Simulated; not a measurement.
# Fe2As: the cost of one run

Method: DFT PBE+U, scalar-relativistic, plane waves, PAW.

## 1. The starting structure

It takes space group P4/nmm (No. 129, tetragonal). Conventional cell: a = 3.627 Å, b = 3.627 Å, c = 5.973 Å, α = 90.00°, β = 90.00°, γ = 90.00°. Around Fe (site symmetry -4m2) lie 4 As at 2.41 Å and 8 Fe at 2.56 to 2.68 Å. Fe (site symmetry 4mm) is surrounded by 5 As at 2.42 to 2.59 Å and 4 Fe at 2.68 Å. As (site symmetry 4mm) has 9 Fe at 2.41 to 2.59 Å as nearest neighbours.

As a file:

```
CELL_PARAMETERS angstrom
3.62700 0.00000 0.00000
0.00000 3.62700 0.00000
0.00000 0.00000 11.94600
ATOMIC_POSITIONS crystal
Fe 0.00000 0.00000 0.00000
Fe 0.00000 0.00000 0.50000
Fe 0.50000 0.50000 0.00000
Fe 0.50000 0.50000 0.50000
Fe 0.00000 0.50000 0.16500
Fe 0.00000 0.50000 0.66500
Fe 0.50000 0.00000 0.33500
Fe 0.50000 0.00000 0.83500
As 0.00000 0.50000 0.36750
As 0.00000 0.50000 0.86750
As 0.50000 0.00000 0.13250
As 0.50000 0.00000 0.63250
```

## 2. Fm

Input file input.yaml:

```yaml
crystal:
  lattice:
    - [3.627, 0.0, 0.0]
    - [0.0, 3.627, 0.0]
    - [0.0, 0.0, 11.946]
  atoms:
    - { symbol: Fe, position: [0.0, 0.0, 0.0], spin: 2.0 }
    - { symbol: Fe, position: [0.0, 0.0, 0.5], spin: 2.0 }
    - { symbol: Fe, position: [0.5, 0.5, 0.0], spin: 2.0 }
    - { symbol: Fe, position: [0.5, 0.5, 0.5], spin: 2.0 }
    - { symbol: Fe, position: [0.0, 0.5, 0.165], spin: 2.0 }
    - { symbol: Fe, position: [0.0, 0.5, 0.665], spin: 2.0 }
    - { symbol: Fe, position: [0.5, 0.0, 0.335], spin: 2.0 }
    - { symbol: Fe, position: [0.5, 0.0, 0.835], spin: 2.0 }
    - { symbol: As, position: [0.0, 0.5, 0.3675] }
    - { symbol: As, position: [0.0, 0.5, 0.8675] }
    - { symbol: As, position: [0.5, 0.0, 0.1325] }
    - { symbol: As, position: [0.5, 0.0, 0.6325] }
magnetization:
  spin_polarized: true
scf:
  occupations: { method: gaussian, width: 0.05 }
output:
  forces: true
  stress: true
  populations: true
hamiltonian:
  hubbard: { sites: [{ species: Fe, l: d, u_eff: 1.0 }] }
  xc: pbe
kpoints:
  mp_grid: { grid: [14, 14, 4] }
```

Run with:

```sh
$ dft run input.yaml --threads 4 --pin off --max-ram 8192MiB --backend cpu --events-out ev --progress --plain --runs-dir out
```

**Question.** How long does this run take on 4 threads of Intel Xeon Platinum 8488C (Sapphire Rapids), shared host, and how much memory does it need?

About 9.8 min, with a peak of 5.5 GiB.
